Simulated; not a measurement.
Ti2O: the effect of target pressure

Crystal: Ti2O.

```
Ti O
1.0
     2.91940    0.00000    0.00000
    -1.45970    2.52827    0.00000
     0.00000    0.00000    4.71300
Ti O
2 1
Direct
  0.33333 0.66667 0.72126
  0.66667 0.33333 0.27874
  0.00000 0.00000 0.00000
```

Alike in all runs:

| Property | Result |
| --- | --- |
| Program | unnamed code |
| Task | relaxation of cell and atoms |
| Functional | PBEsol |
| Potentials or basis | all-electron LAPW, scalar-relativistic |
| Basis error allowed | 0.002 eV/atom |
| k mesh | 10 × 10 × 6 |
| Occupations | fermi-dirac, width 0.05 eV |
| Spin | no spin polarisation |

Each run relaxes the cell or the atoms first.

Task: One run gave: relaxed volume 11.36 Å³/atom. Which target pressure did it use?
A. 5 GPa
B. 20 GPa
C. 30 GPa
D. 0 GPa
E. 10 GPa

Result: E.

| target pressure | relaxed volume (Å³/atom) |
| --- | --- |
| 0 GPa | 11.89 |
| 5 GPa | 11.61 |
| 10 GPa | 11.36 |
| 20 GPa | 10.92 |
| 30 GPa | 10.56 |

Time and hardware: 5 timed runs behind this (PBEsol cell relaxation; inputs of 3 atoms) took 40 to 46 s of wall time each (median 44 s), on 2 threads of Arm Neoverse V2. The hosts were shared with other jobs. The program was a development build.
